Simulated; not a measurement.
**101Ru nuclear quadrupole resonance in RuS2**

Cell: a computed structure from the Materials Project (it need not be an observed phase), atoms as given.

Space group Pa-3 (No. 205); a = 5.6306 Å.

| site | Wyckoff | site symmetry | x | y | z |
| --- | --- | --- | --- | --- | --- |
| Ru | 4a | .-3. | 0.0000 | 0.5000 | 0.5000 |
| S | 8c | .3. | 0.3882 | 0.1118 | 0.8882 |

One atom of each set is listed.

Computed with an electronic-structure code: DFT, r2SCAN, plane waves and PAW, scalar-relativistic, collinear spin, 500 eV cutoff, Γ-centred 5×5×5 k-points, Fermi–Dirac smearing 0.02 eV. Start moments as typed (μB): 2 on each Ru, none on the rest.

101Ru: I = 5/2, Q = 457.0 mb (year-2017 value). Static lattice, zero field.

Q: Predict the zero-field 101Ru lines of each site.

A: For I = 5/2 and η = 0 the lines are 3|C_Q|/20 and twice that; η pulls their ratio below 2.

```csv
site,atoms,V_zz (10²¹ V/m²),C_Q (MHz),η,line frequencies (MHz)
Ru,4,-4.52,-49.9,0.00,"7.49, 15.0"
```

Q: And for ⁹⁹Ru (I = 5/2, Q = 79.00 mb) on Ru?

A: C_Q scales with Q to -8.63 MHz, with lines at 1.30, 2.59 MHz.

An axis of threefold or higher order runs through Ru, so V_zz lies along it and η is zero.

The program didn't check the stability of this electronic state in full, so a lower one may lie near. Without spin–orbit coupling (the program notes it for Ru) the gradients can shift by some per cent, and by up to a factor of two, as the program warns. With these PAW files V_zz is typically within 2 to 3 % of all-electron values, but misses above 10 % occur on Ru. The start moments die out, and the run ends without spin.

The run behind this (12 atoms in its input) took 36 s of wall time on one thread of Intel Xeon 6975P-C (Granite Rapids). The command was `dft run input.yaml --threads 1 --pin off --max-ram 3072MiB --backend cpu --events-out ev --progress --plain --runs-dir out`. The host was shared, and the program was a development build.
